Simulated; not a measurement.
**Two states of NiCl₂**

```
Ni Cl
1.0
     0.00000    1.98642   11.45865
     3.44056    0.00000    0.00000
     0.00000   -1.98641    5.72933
Ni Cl
2 4
Direct
  0.00000 0.00000 0.00000
  0.50000 0.50000 0.00000
  0.25510 0.00000 0.25510
  0.75510 0.50000 0.25510
  0.24490 0.50000 0.74490
  0.74490 0.00000 0.74490
```

Method: r2SCAN; PAW, plane waves to 500 eV, 3×5×6 Γ-centred mesh, fermi-dirac occupations (width 0.0109 eV), atoms fixed.

State A: Ni1 up, Ni2 up (collinear spin). State B: Ni1 up, Ni2 down (collinear spin).

Question: Which state is lower, and how do they differ?

Answer: State A is lower by 7.4 meV an atom at zero smearing.

| state | free energy (meV/atom) | largest moment in a small sphere (μB) | net moment (μB/cell) | gap on mesh (eV) | pressure (GPa) | largest force (eV/Å) |
| --- | --- | --- | --- | --- | --- | --- |
| A | 0.0 | 1.59 | 4.00 | 2.21 | 0.4 | 0.23 |
| B | 7.4 | 1.60 | 0.00 | 2.18 | 0.6 | 0.21 |

Origin: a database entry at a rescaled volume. Caveats: an odd or shifted mesh can miss the band edges, so this level's true gap may be smaller; gaps of Fe, Co and Ni magnets come out low on these datasets.

Time and hardware: of two timed runs behind this (inputs of 6 atoms), the shorter needed 8.2 min of wall time and the longer 10 min, on one thread (processor not recorded). Launch command: `dft run input.yaml --threads 1 --pin off --max-ram 2560MiB --backend cpu --events-out ev --progress --plain --runs-dir out`. The program was a development build.
